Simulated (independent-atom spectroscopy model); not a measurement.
Ion backscattering of CdPd₃O₄

Material: CdPd₃O₄, density 8.694 g/cm³ (from a cell in the Crystallography Open Database). Simulated ion backscattering from a thin film (Rutherford cross sections with L'Ecuyer screening, mean atomic weights, no energy loss or resonances); ideal resolution, and atoms about as light as the ion give no peak.

Conditions: 3 MeV ⁷Li ions, scattering angle 160°.

```
energy (keV)  assignment  relative intensity  kinematic factor  cross section (b/sr)
         482           O                 2.7            0.1607                0.0588
        2322          Pd               100.0            0.7740                  2.87
        2354          Cd                36.3            0.7847                  3.12
```

Task: How do the shares of the listed intensity compare with the atomic fractions?

Result: Pd: 71.9 % of the intensity, 37.5 % of the atoms; Cd: 26.1 % of the intensity, 12.5 % of the atoms; O: 2.0 % of the intensity, 50.0 % of the atoms. The Rutherford cross section grows roughly as Z².
